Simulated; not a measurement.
Here is a calculation.

The input input.yaml:

```yaml
crystal:
  lattice:
    - [4.233169, 0.0, 0.0]
    - [0.0, 4.233169, 0.0]
    - [0.0, 0.0, 2.693495]
  atoms:
    - { symbol: Si, position: [0.0, 0.0, 0.0] }
    - { symbol: Si, position: [0.5, 0.5, 0.5] }
    - { symbol: O, position: [0.806839, 0.193161, 0.5] }
    - { symbol: O, position: [0.306839, 0.306839, 0.0] }
    - { symbol: O, position: [0.193161, 0.806839, 0.5] }
    - { symbol: O, position: [0.693161, 0.693161, 0.0] }
hamiltonian:
  xc: pbe
  pseudopotentials: { kind: paw }
kpoints:
  mp_grid: { grid: [6, 6, 10] }
scf:
  occupations: { method: fermi_dirac, width: 0.05 }
  n_extra_bands: 15
output:
  forces: true
  stress: true
  eigenvalues: true
  dos: { projected: true, de: 0.05, nscf_kmesh: { grid: [9, 9, 15] } }
  write_density: true
  write_potential: true
  elf: true
  volumetric_format: npy
```

Potentials or basis: built-in PAW.

The run is started by

```sh
$ dft run input.yaml --threads 2 --pin off --max-ram 5632MiB --backend cpu --events-out ev --progress --plain --runs-dir out
```

Q: Estimate the band gap on the k mesh.

A: 5.03 eV, direct.

Q: Estimate the largest force.

A: 0.012 eV/Å.

Stress tensor (GPa, compression positive):
```
 0.13  0.00  0.00
 0.00  0.13  0.00
 0.00  0.00 -0.53
```

Caveat: the pressure holds a Pulay correction of +1.0 GPa for the finite cutoff; the density of states is complete only up to the lowest level of the last band computed. A k mesh can miss the band edges.

Timing: the run behind this (6 atoms in its input) took 7.6 s (wall time) on 2 threads of Intel Xeon Platinum 8488C (Sapphire Rapids), with a peak memory of 0.43 GiB. The host was shared with other jobs. The program was a development build.
